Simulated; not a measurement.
TeRh under changes of volume

One of the cells (19.509 Å³/atom); the others are scaled copies at fixed shape and fractional positions:

```xyz
4
Lattice="3.9900 0.0000 0.0000 -1.9950 3.4554 0.0000 0.0000 0.0000 5.6600" Properties=species:S:1:pos:R:3 pbc="T T T"
Te    1.9950    1.1518    4.2450
Te    0.0000    2.3036    1.4150
Rh    0.0000    0.0000    2.8300
Rh    0.0000    0.0000    0.0000
```

* Program: an electronic-structure code
* Functional: PBE
* Potentials or basis: built-in PAW
* Cutoff: 420 eV (not typed: the program's choice for these potentials)
* k mesh: 8 × 8 × 5
* Occupations: fermi-dirac, width 0.05 eV
* Spin: no spin polarisation

```tsv
volume (Å³/atom)	energy over the lowest point (meV/atom)	pressure (GPa)
18.338	?	?
18.729	58.96	12.7
19.119	32.63	9.1
19.509	14.62	5.8
19.899	4.01	3.0
20.289	0.00	0.4
20.679	1.85	-1.9
```

Problem. What does the run at 18.338 Å³/atom give?

Solution. Energy over the lowest point 94.72 meV/atom; pressure 16.8 GPa.

Worked out: A Birch-Murnaghan fit of order 3 (a polynomial in V^(-2/3)) to the other rows has its minimum at 20.35 Å³/atom with B0 = V·E''(V) = 123 GPa and B' = 5.1 at fixed shape and positions, which overstates the stiffness. It gives 94.75 meV/atom at 18.338 Å³/atom, against the run's 94.72, and -dE/dV = 16.7 GPa, against 16.8.

Energies are extrapolated to zero smearing.

Timing: 7 timed runs behind this (PBE single point; inputs of 4 atoms) took 3.1 to 4.1 s of wall time each (median 3.4 s), on 2 threads of Intel Xeon at 2.7 GHz. Launch command: `dft run input.yaml --threads 2 --pin off --max-ram 5120MiB --backend cpu --events-out ev --progress --plain --runs-dir out`. The hosts were shared with other jobs. The program was a development build.
